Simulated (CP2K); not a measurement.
Runs of CP2K 2026.2 on SnSeS. The structure is trigonal, space group P3m1 (No. 156). Conventional cell: a = 3.760 Å, b = 3.760 Å, c = 6.364 Å, α = 90.00°, β = 90.00°, γ = 120.00°. Sn (site symmetry 3m) is surrounded by 3 S at 2.61 Å and 3 Se at 2.69 Å. Around Se (site symmetry 3m) lie 3 Sn at 2.69 Å. Around S (site symmetry 3m) lie 3 Sn at 2.61 Å. The cell comes from a database or a generator and needn't be the stable form of this composition.

| task | level | potentials or basis | cell | k mesh | smearing | EPS_DEFAULT | k points reduced by the point group | NGRIDS | points a segment of the path (NPOINTS) | bands added on the path | gap on the mesh (eV) | pressure (GPa) | largest force (eV/Å) |
| --- | --- | --- | --- | --- | --- | --- | --- | --- | --- | --- | --- | --- | --- |
| band structure | r2SCAN | POTENTIAL_UZH Sn GTH-SCAN-q4, Se GTH-SCAN-q6, S GTH-SCAN-q6; TZVP-MOLOPT-SCAN-GTH basis | as given | 8 × 8 × 4 | fermi-dirac 0.0259 eV | 1.0E-9 | yes | 4 | 10 | 4 | (b) | (a) | 0.56 |
| relaxation of cell and atoms | LDA | GTH_POTENTIALS Sn GTH-PADE-q4, Se GTH-PADE-q6, S GTH-PADE-q6; TZVP-MOLOPT-PBE-GTH basis | relaxed | 6 × 6 × 3 | fermi-dirac 0.1 eV | 1.0E-9 | - | 5 | - | - | (c) | 0.0 | 0.01 |
| band structure | SCAN | POTENTIAL_UZH Sn GTH-SCAN-q4, Se GTH-SCAN-q6, S GTH-SCAN-q6; TZVP-MOLOPT-SCAN-GTH basis | as given | 8 × 8 × 4 | fermi-dirac 0.0259 eV | 1.0E-10 | yes | 5 | 10 | 6 | 1.41 | -4.3 | 0.64 |
| band structure | TASK | POTENTIAL_UZH Sn GTH-SCAN-q4, Se GTH-SCAN-q6, S GTH-SCAN-q6; TZVP-MOLOPT-SCAN-GTH basis | as given | 8 × 8 × 4 | fermi-dirac 0.0259 eV | 1.0E-10 | yes | 5 | 10 | 4 | 1.67 | -1.1 | 0.89 |
| band structure | LDA | GTH_POTENTIALS Sn GTH-PADE-q4, Se GTH-PADE-q6, S GTH-PADE-q6; TZVP-MOLOPT-PBE-GTH basis | as given | 8 × 8 × 4 | fermi-dirac 0.0259 eV | 1.0E-9 | yes | 4 | 8 | 6 | 0.86 | -2.4 | 0.14 |

Alike in all rows: no spin polarisation.

Question: Estimate the missing entries.

Answer: (a) -3.7; (b) 1.33; (c) 0.70.

Caveats: spin-orbit coupling is left out, which moves the levels of the heavy elements; the basis of atomic orbitals isn't converged, which shifts pressures, moduli and gaps; an odd mesh through Γ misses points on the zone boundary, where band edges often lie (some runs); the potentials were made for another functional, which shifts forces and pressure (some runs).

A k mesh can miss the band edges, and the runs leave out spin-orbit coupling on Se, Sn.

Not every run made on this cell is shown here.

Wall times with 3 atoms in the input: LDA band structure, 9.2 s on one thread; r2SCAN band structure, 21 s on 2 threads; TASK band structure, 39 s on one thread; SCAN band structure, 1.7 min on one thread; LDA cell relaxation, 2.6 min on one thread. They ran on various AMD EPYC and Arm Neoverse processors. Launch command of the longest: `OMP_NUM_THREADS=1 cp2k.psmp -i snses_vcrelax.inp -o snses_vcrelax.out`. This isn't a like-for-like benchmark. The hosts were shared with other jobs.
